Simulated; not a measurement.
**Na: from pressures at one cell to lattice constants**

```cif
data_structure
_symmetry_space_group_name_H-M 'Im-3m'
_symmetry_Int_Tables_number 229
_cell_length_a 4.2350
_cell_length_b 4.2350
_cell_length_c 4.2350
_cell_angle_alpha 90.000
_cell_angle_beta 90.000
_cell_angle_gamma 90.000
_cell_volume 75.96
loop_
_atom_site_label
_atom_site_type_symbol
_atom_site_symmetry_multiplicity
_atom_site_Wyckoff_symbol
_atom_site_fract_x
_atom_site_fract_y
_atom_site_fract_z
_atom_site_occupancy
Na1 Na 2 a 0.00000 0.00000 0.00000 1
```

The runs use the primitive cell with vectors (-2.118, 2.118, 2.118), (2.118, -2.118, 2.118), (2.118, 2.118, -2.118) Å, to which the k mesh refers.

The structure is an experimental refinement, used without relaxation.

All-electron LAPW, scalar-relativistic.

Sampling and basis: a Γ-centred 11×11×11 k mesh, Fermi–Dirac smearing of 0.03 eV, basis error target 0.5 meV/atom, no spin polarisation.

With PBE, a Birch–Murnaghan fit over five volumes gives V0 = 36.96 Å³/atom, B0 = 7.8 GPa and B0′ = 3.68. At the listed cell (37.98 Å³/atom) the functionals give these pressures:

```csv
functional,P (GPa)
PBE,-0.20
LDA,-0.95
PBEsol,-0.34
r²SCAN,-0.08
```

**Question.** Taking the stiffness at this cell, B = B0 + B0′P = 7.0 GPa, to hold for all functionals, estimate each one's zero-pressure volume for this shape.

**Answer.** Murnaghan's form from the cell, V0 = V (1 − B0′P/B)^(−1/B0′), gives PBEsol 36.34, r²SCAN 37.54 Å³/atom, against 36.96 for PBE; in length, PBEsol -0.6 %, r²SCAN +0.5 % from PBE. Each functional's own stiffness differs, by 20 to 30 % at times, and the shifts of volume are uncertain by as much. LDA lies too far from zero pressure for this estimate.

**Question.** A second r²SCAN run at V/V(cell) = 0.96 gives 0.24 GPa. Use both r²SCAN points to improve its estimate.

**Answer.** The mean modulus over that step is −ΔP/Δln V = 8 GPa. A Murnaghan curve with the same B0′ through both points has B0 = 8 GPa and V0 = 37.56 Å³/atom, which confirms the first estimate of 37.54.

Cost: 9 timed runs behind this needed 1.4 to 3 s of wall time each (median 2.3 s), on one thread of Arm Neoverse V1 or Arm Neoverse V2. Launch command: `dft run input.yaml --threads 1 --pin off --max-ram 2048MiB --backend cpu --events-out ev --progress --plain --runs-dir out`. The hosts were shared with other jobs. The program was a development build.
